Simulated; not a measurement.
**How much do the gradients of AlHO₂ depend on the method?**

Cell: a computed structure from the Materials Project (it need not be an observed phase) whose atoms were relaxed with PBE, the cell held.

```cif
data_AlHO2
_symmetry_space_group_name_H-M 'Pnma'
_symmetry_Int_Tables_number 62
_cell_length_a 9.3871
_cell_length_b 2.8380
_cell_length_c 4.3860
_cell_angle_alpha 90.000
_cell_angle_beta 90.000
_cell_angle_gamma 90.000
loop_
_atom_site_label
_atom_site_type_symbol
_atom_site_symmetry_multiplicity
_atom_site_Wyckoff_symbol
_atom_site_fract_x
_atom_site_fract_y
_atom_site_fract_z
Al Al 4 c 0.3573 0.2500 0.4497
H H 4 c 0.5931 0.2500 0.0855
O9 O 4 c 0.6962 0.2500 0.7997
O13 O 4 c 0.5553 0.2500 0.3027
```

One atom of each set is listed.

First run. All values are calculated (DFT, PBE, plane waves and PAW, scalar-relativistic, 420 eV cutoff, Γ-centred 3×8×5 k-points, Fermi–Dirac smearing 0.02 eV), not measured.

| site | V_zz (10²¹ V/m²) | η |
| --- | --- | --- |
| Al | 0.71 | 0.66 |
| H | 2.30 | 0.02 |
| O9 | -2.78 | 0.55 |
| O13 | 7.72 | 0.12 |

Second run. The same atoms and settings, except that the functional is PBEsol.

(1) Given the first result, estimate the second.

## Answers

(1) 

```json
{"site": "Al", "V_zz": "0.69", "η": "0.68", "change of V_zz": "-0.02"}
{"site": "H", "V_zz": "2.37", "η": "0.02", "change of V_zz": "+0.07"}
{"site": "O9", "V_zz": "-2.69", "η": "0.54", "change of V_zz": "+0.09"}
{"site": "O13", "V_zz": "7.32", "η": "0.13", "change of V_zz": "-0.40"}
```

The largest change of V_zz is on O13, from 7.72 to 7.32. In per cent, |V_zz| changes by -3 on Al, +3 on H, -5 to -3 on O (all sites that start above 0.5).

For the first run: At this cell the PBE pressure is 6 GPa, so with PBE the cell would grow if it were relaxed. The entry's cell may itself be off.
For the second run: The largest force is 0.3 eV/Å, so the atoms aren't at the calculated equilibrium and relaxing them would move these values.

Of two timed runs behind this (inputs of 16 atoms), the shorter needed 9.6 s of wall time and the longer 56 s, on one thread of Intel Xeon Platinum 8375C (Ice Lake). Launch command: `dft run input.yaml --threads 1 --pin off --max-ram 2560MiB --backend cpu --events-out ev --progress --plain --runs-dir out`. The hosts were shared with other jobs. The program was a development build.
